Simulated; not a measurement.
**LuSb: the effect of target pressure**

LuSb:

```
Lu Sb
1.0
     0.00000    3.03933    3.03933
     3.03933    0.00000    3.03933
     3.03933    3.03933    0.00000
Lu Sb
1 1
Direct
  0.00000 0.00000 0.00000
  0.50000 0.50000 0.50000
```

The cell is a database's computed one.

Alike in all runs:

* Program: an electronic-structure code
* Task: relaxation of cell and atoms
* Functional: PBEsol
* Potentials or basis: all-electron LAPW, scalar-relativistic
* Basis error allowed: 0.001 eV/atom
* k mesh: 8 × 8 × 8
* Occupations: fermi-dirac, width 0.05 eV
* Spin: no spin polarisation

Each run relaxes the cell or the atoms first.

```csv
target pressure,relaxed volume (Å³/atom)
0 GPa,26.99
5 GPa,25.29
10 GPa,23.98
20 GPa,?
30 GPa,20.73
```

Task: What does the run with target pressure 20 GPa give?

Result: Relaxed volume 22.10 Å³/atom.

Worked out: In Murnaghan's law V^(-B') rises as a straight line in P. The other rows fit best with B' = 3.6, V0 = 26.99 Å³/atom and B0 = 68 GPa, which gives 22.09 Å³/atom at 20 GPa, against the run's 22.10.

Caveats: the volume moved by over 15 % (some runs).

Run times: 5 timed runs behind this (PBEsol cell relaxation; inputs of 2 atoms) needed 35 to 47 s of wall time each (median 40 s), on one thread of AMD EPYC 7R43 (Zen 3). The hosts were shared, and the program was a development build.
